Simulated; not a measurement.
**AgAu: the effect of functional**

Crystal: AgAu.

```
Au Ag
1.0
     2.91547    0.00000    0.00000
    -1.45773    2.52487    0.00000
     0.00000    0.00000    4.66538
Au Ag
1 1
Direct
  0.66667 0.33333 0.00000
  0.00000 0.00000 0.50000
```

The cell comes from a database or a generator and needn't be the stable form of this composition.

The cell isn't the ideal one: volume scaled by 0.98.

Alike in all runs:

- Program: an electronic-structure code
- Task: single point
- Potentials or basis: built-in PAW
- k mesh: 10 × 10 × 6
- Occupations: fermi-dirac, width 0.05 eV
- Spin: no spin polarisation

```tsv
functional	cutoff	pressure (GPa)
LDA	420 eV (not typed: the program's choice for these potentials)	-7.1
PBEsol	420 eV (not typed: the program's choice for these potentials)	-2.4
r2SCAN	500 eV (not typed: the program's choice for these potentials)	?
```

Question: What does the run with functional r2SCAN give?

Answer: Pressure 2.3 GPa.

Caveats: the PAW data sets come from PBE, with cores solved anew for the run's functional, which leaves a small shift of forces and pressure.

Runs at the PBE level aren't shown here.

Wall-clock times with 2 atoms in the input: PBEsol single point, 2.8 s; LDA single point, 4.4 s; r2SCAN single point, 8.3 s. They ran on one thread of Intel Xeon at 2.3 GHz. The times give a sense of scale, and aren't a controlled comparison. The hosts were shared, so the times are rough. The program was a development build.
